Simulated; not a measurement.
The system is KFeF3.

```
Fe K F
1.0
     4.11980    0.00000    0.00000
     0.00000    4.11980    0.00000
     0.00000    0.00000    4.11980
Fe K F
1 1 3
Direct
  0.00000 0.00000 0.00000
  0.50000 0.50000 0.50000
  0.00000 0.00000 0.50000
  0.00000 0.50000 0.00000
  0.50000 0.00000 0.00000
```

```yaml
Program: an electronic-structure code
Task: relaxation of cell and atoms
Functional: revPBE
Potentials_or_basis: built-in PAW
Cutoff: "420 eV (not typed: the program's choice for these potentials)"
k_mesh: 5 × 5 × 5
Occupations: fermi-dirac, width 0.05 eV
Spin: collinear spin, ferromagnetic start
Starting_moments: "[3.0, 0.0, 0.0, 0.0, 0.0] μB"
```

At the start: volume 13.98 Å³/atom.

Task: Where does the relaxation end?

Result: It ends after 8 steps and the volume is 15.08 Å³/atom (+7.9 %); space group Pm-3m (No. 221, to 0.05 Å); moment 4.00 μB per cell.

Step by step:
```csv
step,energy change (eV),largest force (eV/Å),volume (Å³)
1,0.0000,0.0000,69.92
2,-0.0583,0.0000,72.97
3,-0.0636,0.0000,74.64
4,-0.0634,0.0000,74.76
5,-0.0848,0.0000,74.76
6,-0.0844,0.0000,75.33
7,-0.0841,0.0000,75.42
8,-0.0859,0.0000,75.42
```

Final structure:
```yaml
crystal:
  lattice:
    - [4.22506, 0.00000, 0.00000]
    - [0.00000, 4.22506, 0.00000]
    - [0.00000, 0.00000, 4.22506]
  atoms:
    - { symbol: Fe, position: [0.00000, 0.00000, 0.00000] }
    - { symbol: K, position: [0.50000, 0.50000, 0.50000] }
    - { symbol: F, position: [0.00000, 0.00000, 0.50000] }
    - { symbol: F, position: [0.00000, 0.50000, 0.00000] }
    - { symbol: F, position: [0.50000, 0.00000, 0.00000] }
```

Caveat: the plane-wave basis is chosen anew once the cell has moved, so the energies of steps on either side of that aren't comparable; the pressure holds a Pulay correction of +0.4 GPa for the finite cutoff; a cell with one magnetic atom can't hold antiferromagnetic order, which such compounds often take; the PAW data sets come from PBE, with cores solved anew for the run's functional, which leaves a small shift of forces and pressure.

The revPBE cell relaxation behind this (5 atoms in its input) needed 17 s on 2 threads of Arm Neoverse V1, with a peak memory of 0.36 GiB. Command: `dft run input.yaml --threads 2 --pin off --max-ram 5632MiB --backend cpu --events-out ev --progress --plain --runs-dir out`. The host was shared, and the program was a development build.
